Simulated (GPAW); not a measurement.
Runs of GPAW 26.7.0 on TaS2. Symmetry: P6_3/mmc, No. 194, hexagonal system. The conventional cell has a = 3.339 Å, b = 3.339 Å, c = 12.551 Å, α = 90.00°, β = 90.00°, γ = 120.00°. Ta (site symmetry -6m2) is surrounded by 6 S at 2.47 Å. Around S (site symmetry 3m) lie 3 Ta at 2.47 Å. The cell is a database's computed one.

| task | level | potentials or basis | spin | cell | optimizer | fmax | max steps | band path | band points | gap on the mesh (eV) | pressure (GPa) | V0 of scaled cells (Å³/atom) | relaxed volume (Å³/atom) | B0 (GPa) | largest force (eV/Å) |
| --- | --- | --- | --- | --- | --- | --- | --- | --- | --- | --- | --- | --- | --- | --- | --- |
| relaxation of cell and atoms | revPBE+D3 | the program's PAW data sets (release 1.2.1) made for this functional, pw | off | relaxed | BFGS | 0.01 eV/Å | 100 | - | - | none | 0.0 | - | (c) | - | - |
| relaxation of cell and atoms | PW91 | PAW data sets generated in the run's folder for this functional, pw | off | relaxed | LBFGS | 0.01 eV/Å | 60 | - | - | none | 0.0 | - | 22.24 | - | 0.01 |
| equation of state | LDA | PAW data sets generated in the run's folder for this functional, pw | off | as given | - | - | - | - | - | - | - | 19.34 | - | (b) | - |
| band structure | optPBE-vdW | GPAW PAW data sets (gpaw-data 1.2.1), pw | SOC, no magnetisation | as given | - | - | - | GMKGALHA,LM,KH | 80 | - | - | - | - | - | (a) |
| relaxation of cell and atoms | MS2 | GPAW PAW data sets (gpaw-data 1.2.1), pw | off | relaxed | LBFGS | 0.02 eV/Å | 40 | - | - | none | 0.0 | - | 20.55 | - | 0.01 |
| equation of state | optB88-vdW | GPAW PAW data sets (gpaw-data 1.2.1), pw | off | as given | - | - | - | - | - | - | - | 20.59 | - | 123 | - |
| band structure | PW91 | PAW data sets generated in the run's folder for this functional, pw | SOC, no magnetisation | as given | - | - | - | GMKGALHA,LM,KH | 100 | - | 1.6 | - | - | - | 0.27 |

Alike in all rows: k mesh 6 × 6 × 2; cutoff (eV) 600; smearing fermi-dirac 0.05 eV; the mesh is coarse, so values aren't converged.

Estimate the missing entries.

(a) 0.64; (b) 140; (c) 19.09.

Caveats: all runs use coarse meshes; the real-space grid changes only in steps as the cell moves (some runs); the PAW data sets were made with another functional, which shifts forces and pressure a little (some runs); this functional lacks dispersion, which binds the layers, so the pressure and a relaxed spacing across them are unreliable (some runs); the cell was scaled at fixed shape and fractional positions, which overstates the stiffness of a crystal with free parameters, most of all of layers and chains (some runs); spin-orbit coupling was added after a scalar SCF, so levels and gaps hold it while energy, forces, pressure and moments don't (some runs); this program's spin-orbit splittings come out too wide for heavy elements (some runs).

A k mesh can miss the band edges, and rows without SOC leave out spin-orbit coupling on Ta.

A gap of «none» marks a metal or a gap under the smearing width.

Runs at the PBE level aren't shown here.

Wall time of the runs with 6 atoms in the input: optPBE-vdW band structure, 3.8 min; optB88-vdW equation of state, 4.8 min; LDA equation of state, 5 min; PW91 band structure, 5.4 min; revPBE+D3 cell relaxation, 8.5 min; PW91 cell relaxation, 14 min; MS2 cell relaxation, 40 min. They ran on one thread of Arm Neoverse V1 or Arm Neoverse V2. This isn't a like-for-like benchmark. The hosts were shared with other jobs.
